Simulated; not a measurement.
The system is Pd.

```
CELL_PARAMETERS angstrom
0.00000 1.94650 1.94650
1.94650 0.00000 1.94650
1.94650 1.94650 0.00000
ATOMIC_POSITIONS crystal
Pd 0.00000 0.00000 0.00000
```

Base run:

```yaml
Program: an electronic-structure code
Functional: PBEsol
Potentials_or_basis: all-electron LAPW, scalar-relativistic
Cutoff: 266 eV (chosen from the basis error)
Basis_error_allowed: 0.001 eV/atom
k_mesh: 12 × 12 × 12
Occupations: fermi-dirac, width 0.05 eV
Spin: no spin polarisation
```

Its results: pressure -3.0 GPa.

**Question.** After a change of settings the same cell gave: pressure 2.1 GPa. Which change was it?
A. functional from PBEsol to LDA
B. functional from PBEsol to PBE
C. functional from PBEsol to r2SCAN

**Answer.** C.

Run times: 4 timed runs behind this took 8 to 11 s of wall time each, on one thread of Arm Neoverse V1. The hosts were shared with other jobs. The program was a development build.
